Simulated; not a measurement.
## Calculated ⁴⁷Ti nuclear quadrupole resonance for Ti₃PbO₇

Cell: a computed structure from the Materials Project (it need not be an observed phase), ions relaxed with PBE at fixed cell.

Space group P2_1/m (No. 11); a = 6.6095, b = 3.8152, c = 10.7613 Å, β = 98.14°.

| site | Wyckoff | site symmetry | x | y | z |
| --- | --- | --- | --- | --- | --- |
| Ti1 | 2e | m | 0.5521 | 0.7500 | 0.8990 |
| Ti3 | 2e | m | 0.6939 | 0.7500 | 0.5652 |
| Ti5 | 2e | m | 0.2542 | 0.7500 | 0.6558 |
| Pb | 2e | m | 0.0060 | 0.7500 | 0.1520 |
| O9 | 2e | m | 0.4742 | 0.7500 | 0.0740 |
| O11 | 2e | m | 0.7454 | 0.7500 | 0.3824 |
| O13 | 2e | m | 0.3552 | 0.7500 | 0.4781 |
| O15 | 2e | m | 0.8328 | 0.7500 | 0.9433 |
| O17 | 2e | m | 0.9549 | 0.7500 | 0.6299 |
| O19 | 2e | m | 0.5664 | 0.7500 | 0.7145 |
| O21 | 2e | m | 0.2495 | 0.7500 | 0.8244 |

One atom of each set is listed.

The numbers come from a DFT calculation (PBE, plane waves and PAW (field gradients read without the response of the frozen cores, which leaves them typically 4 to 6 % off), scalar-relativistic, 420 eV cutoff, Γ-centred 4×6×2 k-points, Fermi–Dirac smearing 0.02 eV).

⁴⁷Ti: I = 5/2, Q = 302.0 mb (year-2017 value). Static lattice, zero field.

Sites with a gradient: Ti1 (2 atoms; 6 O at 1.85–2.05 Å); Ti3 (2 atoms; 5 O at 1.77–2.04 Å; also 1 O at 2.30 Å); Ti5 (2 atoms; 6 O at 1.82–2.11 Å).

Q: The simulated spectrum has lines at 2.54, 3.49, 4.11, 6.30, 6.61, 7.12, 13.7 MHz. Sort them into the sets that belong together, and say which site each set most likely comes from.

A: For I = 5/2 and η = 0 the lines are 3|C_Q|/20 and twice that; η pulls their ratio below 2. At large η the states mix, and weaker lines appear at sums of the main ones; lines under 5 % of the strongest are left out. Ti1: 6.61, 7.12, 13.7 MHz (|C_Q| = 26.5 MHz, η = 0.91). Ti3: 2.54, 3.49 MHz (|C_Q| = 12.4 MHz, η = 0.63). Ti5: 4.11, 6.30 MHz (|C_Q| = 22.0 MHz, η = 0.51).

The sites follow from the calculation. Like point charges on the first shell alone (each adding as 1/d³) would give another order (Ti1 < Ti5 < Ti3): the covalent part of each bond and the atoms beyond the first shell count as well.

Run time: the run behind this (22 atoms in its input) needed 2.1 min on one thread of Intel Xeon 6975P-C (Granite Rapids), with a peak memory of 1 GiB. Command: `dft run input.yaml --threads 1 --pin off --max-ram 3072MiB --backend cpu --events-out ev --progress --plain --runs-dir out`. The host was shared with other jobs. The program was a development build.
